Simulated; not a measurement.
HgF2 with Rb replacing Hg: gradients before and after relaxing the atoms

Start: a supercell of HgF2 (fluorite type, Fm-3m) built from a COD entry, with all atoms left at the host's positions.

Space group Fm-3m (No. 225); a = 11.0800 Å.

```
site  Wyckoff  site symmetry       x       y       z
  Rb       4a           m-3m  0.0000  0.0000  0.0000
 Hg2      24d           m.mm  0.2500  0.2500  0.0000
 Hg8       4b           m-3m  0.5000  0.5000  0.5000
  F9      32f            .3m  0.1250  0.1250  0.1250
 F12      32f            .3m  0.6250  0.3750  0.3750
```

One atom of each set is listed; the run and its k-mesh use a cell of 24 atoms with edges of 7.83, 7.83, 7.83 Å.

Computed with an electronic-structure code: DFT, PBE, plane waves and PAW, scalar-relativistic, 420 eV cutoff, Γ-centred 3×3×3 k-points, Fermi–Dirac smearing 0.01 eV, cell charge -1.

The largest force at the start is 1.6 eV/Å. Relaxing the ions at fixed cell moves them by 0.195 Å at most (atom 20, F) and 0.115 Å rms. End positions:

Rb (0.0000, 0.0000, 0.0000)
Hg2 (0.2500, 0.2500, 0.0000)
Hg8 (0.5000, 0.5000, 0.5000)
F9 (0.1351, 0.1351, 0.1351)
F12 (0.6226, 0.3774, 0.3774)

```csv
site,moved (Å),first shell before,first shell after,V_zz before (10²¹ V/m²),η before
Rb,0.000,8 F at 2.40 Å,8 F at 2.59 Å,0.00,–
Hg2,0.000,8 F at 2.40 Å,8 F at 2.34–2.41 Å,1.86,0.54
F9,0.195,"1 Rb at 2.40 Å, 3 Hg at 2.40 Å","3 Hg at 2.34 Å, 1 Rb at 2.59 Å",-5.93,0.00
F12,0.045,4 Hg at 2.40 Å,4 Hg at 2.35–2.41 Å,0.40,0.00
```

Problem. What are V_zz and η after the relaxation?

Solution. 

| site | V_zz after | η after | change of V_zz |
| --- | --- | --- | --- |
| Rb | 0.00 | – | 0.00 |
| Hg2 | -3.94 | 0.81 | – |
| F9 | -7.18 | 0.00 | -1.25 |
| F12 | 0.28 | 0.00 | -0.12 |

The largest change of V_zz along a kept axis is on F9, from -5.93 to -7.18. The whole tensor moves most on Hg2, by 3.51 along its most changed direction. In per cent, |V_zz| changes by +21 on F (all sites that start above 0.5, bar those whose gradient vanishes or changes sign or whose main axis turns by over 40°). On Hg2 the largest principal value lies along another axis in the second run, so the two V_zz can't be compared directly. Other sites without a gradient aren't listed.

The defect repeats with the cell of 24 atoms, so it feels its images: sites between two images don't show the values beside a lone defect, and zeros or small values of η there can come from the images' arrangement. A uniform background compensates the cell's charge. Spin–orbit coupling is left out, which by the program's warning shifts gradients at and beside heavy atoms such as Hg by some per cent, and by up to a factor of two. The cell keeps the host's lattice, where the PBE pressure is 9 GPa (in a charged cell this depends on the convention for the mean potential).
Before: The neighbours have not yet relaxed around the defect (largest force 1.6 eV/Å), so a real crystal will differ.
After: The relaxation keeps the site symmetry m-3m of the start, so the impurity can't leave its site; a start off the site could end lower.

Time and hardware: of two timed runs behind this (inputs of 24 atoms), the shorter needed 11 s of wall time and the longer 25 s, on one thread of Intel Xeon 6975P-C (Granite Rapids). Launch command: `dft run input.yaml --threads 1 --pin off --max-ram 3072MiB --backend cpu --events-out ev --progress --plain --runs-dir out`. The machines were shared, and the program was a development build.
